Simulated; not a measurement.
The system is Bi2Te2Se.

```xyz
5
Lattice="2.1610 1.2476 10.5856 -2.1610 1.2476 10.5856 0.0000 -2.4953 10.5856" Properties=species:S:1:pos:R:3 pbc="T T T"
Bi    0.0000    0.0000   12.4398
Bi    0.0000    0.0000   19.3169
Te    0.0000    0.0000   24.7831
Te    0.0000    0.0000    6.9736
Se    0.0000    0.0000    0.0000
```

The cell is a database's computed one.

Base run:

```yaml
Program: an electronic-structure code
Functional: r2SCAN
Potentials_or_basis: all-electron LAPW, scalar-relativistic
Cutoff: 190 eV (chosen from the basis error)
Basis_error_allowed: 0.002 eV/atom
k_mesh: 7 × 7 × 7
Occupations: fermi-dirac, width 0.05 eV
Spin: no spin polarisation
```

Its results: band gap on the k mesh 0.73 eV, direct; pressure 0.1 GPa; largest force 0.057 eV/Å.

**Question.** After a change of settings the same cell gave: band gap on the k mesh 0.47 eV, direct; pressure 0.9 GPa; largest force 0.140 eV/Å. Which change was it?
A. functional from r2SCAN to LDA
B. functional from r2SCAN to PBEsol
C. functional from r2SCAN to PBE
D. functional from r2SCAN to revPBE

**Answer.** C.

r2SCAN gives the wider gap, since meta-GGAs in the generalised Kohn-Sham scheme recover part of the derivative discontinuity.

Caveats: spin-orbit coupling is left out, which as a rule narrows the gap of such compounds by several tenths of an eV.

Cost: 7 timed runs behind this (inputs of 5 atoms) took 12 to 14 s of wall time each (median 12 s), on 4 threads of AMD EPYC 9R45 (Zen 5). For example: revPBE band structure, 12 s; LDA band structure, 12 s; PBEsol band structure, 12 s; PBE band structure, 13 s; r2SCAN band structure, 14 s. This isn't a like-for-like benchmark. The hosts were shared, and the program was a development build.
